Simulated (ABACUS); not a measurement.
CsH:

```xyz
2
Lattice="0.0000 3.1880 3.1880 3.1880 0.0000 3.1880 3.1880 3.1880 0.0000" Properties=species:S:1:pos:R:3 pbc="T T T"
Cs    0.0000    0.0000    0.0000
H     3.1880    3.1880    3.1880
```

```yaml
Program: ABACUS 3.10.1
Task: single point
Functional: PBE
Potentials_or_basis: PseudoDojo NC SR 0.4.1 PBE standard
Cutoff: 993 eV
Density_cutoff: 3973 eV
Basis: plane waves
k_mesh: 7 × 7 × 7
Occupations: fermi-dirac, width 0.05 eV
Spin: no spin polarisation
```

On this cell: pressure 0.2 GPa; largest force zero by symmetry; band gap on the k mesh 2.58 eV, direct.

The same run follows on a disturbed copy (atoms moved at random, drawn with an rms of 0.05 Å):

```
Cs H
1.0
     0.00000    3.18800    3.18800
     3.18800    0.00000    3.18800
     3.18800    3.18800    0.00000
Cs H
1 1
Direct
  0.00209 0.00962 0.00221
  0.50240 0.49244 0.50701
```

Question: What changes?

Answer: The energy moves by +0.6 meV/atom; pressure 0.3 GPa; largest force 0.035 eV/Å; band gap on the k mesh 2.58 eV, direct.

Forces on the atoms (eV/Å):
```
Cs  -0.020  0.008 -0.027
H    0.020 -0.008  0.027
```

Caveats: spin-orbit coupling is left out, which moves the levels of the heavy elements; an odd mesh through Γ misses points on the zone boundary, where band edges often lie.

Timing: of two timed runs behind this (PBE single point; inputs of 2 atoms), the shorter took 2.1 s of wall time and the longer 13 s, on 4 MPI ranks of AMD EPYC 9R45 (Zen 5). Launch command: `OMP_NUM_THREADS=1 mpirun -np 4 abacus > log`. The hosts were shared, so the times are rough.
